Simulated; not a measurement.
N in its lowest state found on the top face of a (100) slab of Cu (Fm-3m (No. 225)), 5 planes, outer planes Cu (top) and Cu (bottom); 1 a cell of 6.35 Å², its atoms last:

```xyz
6
Lattice="2.5197 0.0000 0.0000 0.0000 2.5197 0.0000 0.0000 0.0000 26.1267" Properties=species:S:1:pos:R:3 pbc="T T T"
Cu    1.2598    1.2598    8.5000
Cu    0.0000    0.0000   10.2817
Cu    1.2598    1.2598   12.0793
Cu    0.0000    0.0000   13.8525
Cu    1.2598    1.2598   15.8494
N     0.0000    0.0000   16.3986
```

Method: DFT PBEsol, scalar-relativistic, plane waves, PAW. Cutoff 420 eV; k points 11×11×1 on the computed 6-atom cell (Γ-centred); Gaussian smearing, width 0.10 eV; no spin polarisation. A dipole correction removes the field between periodic images along c.

The clean top face has a work function of 4.63 eV. Adsorption changes the slab's dipole along +c by Δp = -0.0507 e·Å a cell (-0.24 D an adsorbate).

(1) What change of work function does the Helmholtz equation give?

(2) How does that compare with the calculation?

(3) What does the sign say about the electrons?

## Answers

(1) A sheet of dipoles makes a step in an electron's potential energy of −e·Δp/(ε0·A), and e/ε0 = 180.95 eV·Å for Δp in e·Å: −180.95 × (-0.0507)/6.35 = +1.44 eV. This is the change of φ(top) − φ(bottom). If the bottom face is unmoved, φ(top) becomes 6.07 eV.

(2) φ(top) changes by +1.46 eV and φ(bottom) by +0.02 eV, so their difference changes by +1.44 eV. The bottom face hardly moves.

(3) The change of dipole points into the surface (negative end outward), so the work function rises. Electrons gather on the vacuum side. Δp also holds the adsorbate's own dipole and the moves of the surface atoms, so it isn't a charge transfer alone.

Wall times, where recorded: PBEsol cell relaxation, 2.3 s on 4 threads; PBEsol single point, 35 s on one thread; PBEsol relaxation (4 runs, 5 to 6 atoms), 97 s to 3.1 min each on one thread. They ran on AMD EPYC 7R43 (Zen 3) or Intel Xeon 6975P-C (Granite Rapids), where recorded. Launch command of the longest: `dft run input.yaml --threads 1 --pin off --max-ram 2560MiB --backend cpu --events-out ev --progress --plain --runs-dir out`. The times give a sense of scale, and aren't a controlled comparison. Some hosts were shared, and the program was a development build.
